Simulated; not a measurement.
## A run on Al2Ru that went wrong

Intended: Al2Ru, PBE, plane waves and PAW. The input:

```yaml
crystal:
  lattice:
    - [-1.56042162, 1.56042162, 4.22180559]
    - [1.56042162, -1.56042162, 4.22180559]
    - [1.56042162, 1.56042162, -4.22180559]
  atoms:
    - { symbol: Al, position: [0.65920219, 0.65920219, 0.0] }
    - { symbol: Al, position: [0.34079781, 0.34079781, 0.0] }
    - { symbol: Ru, position: [0.0, 0.0, 0.0] }
basis:
  ecutwfc: 420
kpoints:
  mp_grid: { grid: [18, 18, 18] }
hamiltonian:
  xc: pbe
scf:
  occupations: { method: gaussian, width: 0.1 }
  max_iter: 3
output:
  forces: true
  stress: true
  eigenvalues: true
```

Command:

```bash
dft run input.yaml --threads 1 --pin off --max-ram 2560MiB --backend cpu --events-out ev --progress --plain --runs-dir out
```

From the log (HF is the Harris–Foulkes energy, dr2 the density residual in eV):

```text
basis.fft_grid_basis auto: the FFT boxes are laid along the combinations [[1, 0, 1], [0, 1, 1], [0, 0, 1]] of the cell's own vectors, 3.121, 3.121 and 4.764 Å long. The dense box has 24×24×32 points. Along the cell's own vectors, as sized, it would have 32×32×32, 1.78 times as many. Of the 16 symmetry operations that the crystal satisfies within crystal.symmetry.tolerance (time reversal apart …
Pseudopotential: Al, paw, valence charge 3, recommended cutoff 420 eV (normal)
Pseudopotential: Ru, paw, valence charge 16, recommended cutoff 420 eV (normal)
Crystal: 3 atoms, lattice volume = 41.119 Å³
Basis set: ecut = 420 eV, 795 PW (Γ), FFT grids on a1+a3, a2+a3, a3, exchange–correlation on 48×48×64 points (8 copies of the dense FFT grid, shifted against one another)
Bands: 15, of which v1, the nominal top of the filled ones, is band 11 counted from 1 (10 counted from 0)
Symmetry: 16 space group operations
Space group: I4/mmm (ITA 139), of the structure as read, at distance tolerance 3.5e-5 Å
k-points: 480 of 5832
Initial density: superposition of atomic densities, corrected by the library's trained network
SCF iter   1: HF=-6955.671866 eV  Δρ=5.72e-3  dr2=1.77e-2
SCF iter   2: HF=-6955.669460 eV  Δρ=2.89e-3  dr2=5.15e-3
SCF iter   3: HF=-6955.668371 eV  Δρ=5.11e-4  dr2=1.90e-4
Error: did not converge after 3 iterations: dr2 = 1.90e-4 (threshold 1.00e-7), under the density mixer `msr1`, which `scf.mixing.algorithm: auto` chose by the deck's other keys (type `scf.mixing.algorithm: msr1` to keep it); raise `scf.max_iter`, which need not help a stalled SCF …
```

Problem. Name the fault and the cure.

Solution. The fault is too few SCF iterations allowed. The limit came before the density residual met its threshold. The cure is a higher or no limit.

Fix:

```diff
 scf:
-  max_iter: 3
```

With the mended input the run converges and gives a pressure of 3.99 GPa, a largest force of 0.052 eV/Å.

The mended run took 20 s on 1 thread of Intel(R) Xeon(R) Processor @ 2.70GHz (shared host), peak memory 0.55 GiB.